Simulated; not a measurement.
Quadrupolar parameters in PH6NO2

The cell is an entry of the Crystallography Open Database (COD) whose atoms were relaxed with PBE, the cell held.

Space group Cmme (No. 67); a = 7.4818, b = 11.5363, c = 3.9416 Å.

```csv
site,Wyckoff,site symmetry,x,y,z
H1,8n,.m.,0.6487,0.7500,0.2693
H5,16o,1,0.3319,0.9476,0.6510
P,4g,mm2,0.5000,0.7500,0.0450
N,4b,222,0.2500,0.0000,0.5000
O,8m,m..,0.5000,0.8641,0.8504
```

One atom of each set is listed; the run and its k-mesh use a cell of 20 atoms with edges of 6.88, 6.88, 3.94 Å.

Method: Kohn–Sham DFT, PBE, plane waves and PAW, scalar-relativistic, 420 eV cutoff, Γ-centred 6×6×8 k-points, Fermi–Dirac smearing 0.05 eV.

C_Q = eQV_zz/h, which is 24.18 MHz for Q = 1 b and V_zz = 10²¹ V/m²; η = (V_xx − V_yy)/V_zz.

H-2: I = 1, Q = 2.858 mb; N-14: I = 1, Q = 20.44 mb; 17O: I = 5/2, Q = -25.58 mb. Quadrupole moments are those of Pyykkö's year-2017 table.

```tsv
site	atoms	first shell	V_zz (10²¹ V/m²)	η	C_Q (MHz)
H1	4	1 P at 1.42 Å	1.59	0.00	0.110
H5	8	1 N at 1.05 Å; also 1 O at 1.77 Å	2.45	0.02	0.169
P	2	2 H at 1.42 Å, 2 O at 1.52 Å	0.69	0.51	–
N	2	4 H at 1.05 Å	0.028	0.39	0.014
O	4	1 P at 1.52 Å; also 2 H at 1.77 Å	7.97	0.02	-4.93
```

At H1 and O V_zz points along its bond to P (within 1°) in each case. At H5 V_zz points along its bond to N (within 1°).

P has no stable isotope with a ground-state quadrupole moment in the table, so no C_Q is given.

The lattice is static: at room temperature ammonium may turn and average the couplings of its hydrogen. The entry's hydrogen positions were far off; the other atoms hardly move on relaxation.

The relaxation (6 steps) took 2.3 min of wall time (2.3 min of CPU time) and 0.81 GiB at its peak, on 1 thread of Intel Xeon Platinum 8488C (Sapphire Rapids) (x86_64; 64 cores open to the job, memory cap 2.5 GiB, no GPU), a shared host with a load of 0.6 a core.
